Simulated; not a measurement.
**CdCu$_{2}$GeSe$_{4}$ squeezed and stretched**

A database entry relaxed whole under r2SCAN (I-42m):

```xyz
8
Lattice="-2.8874 2.8874 5.5401 2.8874 -2.8874 5.5401 2.8874 2.8874 -5.5401" Properties=species:S:1:pos:R:3 pbc="T T T"
Cd    0.0000    0.0000    0.0000
Cu    2.8874    0.0000    2.7700
Cu    0.0000    2.8874    2.7700
Ge    0.0000    0.0000    5.5401
Se    1.5557    1.5557    1.4984
Se   -1.3317    1.3317    4.0417
Se    1.3317    1.3317    7.0385
Se    1.3317   -1.3317    4.0417
```

The cell was scaled uniformly, its shape held, and the atoms relaxed at each volume with plane-wave PAW DFT (r2SCAN, 500 eV, 8×8×8 Γ-centred mesh, fermi-dirac occupations of width 0.100 eV; no spin, no spin-orbit coupling). One row is withheld.

```tsv
volume (Å³/atom)	energy over the lowest (meV/atom)	pressure (GPa)
21.708	18.5	4.58
22.170	7.8	2.87
22.632	1.8	1.35
23.094	0.0	-0.02
23.556	1.9	-1.23
24.018	?	?
24.479	15.2	-3.26
```

Q: Fit the pressures of the other rows to the third-order Birch-Murnaghan form.

A: With f = [(V₀/V)^(2/3) − 1]/2 and P = 3B₀f(1 + 2f)^(5/2)[1 + 3(B₀′ − 4)f/2], least squares gives V₀ = 23.09 Å³ an atom, B₀ = 64.2 GPa and B₀′ = 4.8; the rows miss the fit by less than 0.01 GPa. The slope of the energies differs from these pressures by less than 0.05 GPa.

Q: What does the withheld row hold?

A: The fit gives -2.30 GPa at 24.018 Å³; the run gave -2.30 GPa and 7.1 meV an atom.

Caveats: the shape of the cell was held, so B₀ is an upper bound where the axes differ in stiffness; 0 K, fixed nuclei; the symmetry was kept, and this need not be the phase that is stable at 0 K; one mesh for all volumes; pressure is positive in compression.

Timing: 8 timed runs behind this (inputs of 8 atoms) needed 2.9 to 6.9 min of wall time each (median 4.6 min), on 2 threads of Intel Xeon Platinum 8488C (Sapphire Rapids). Launch command: `dft run input.yaml --threads 2 --pin off --max-ram 5632MiB --backend cpu --events-out ev --progress --plain --runs-dir out`. The hosts were shared, and the program was a development build.
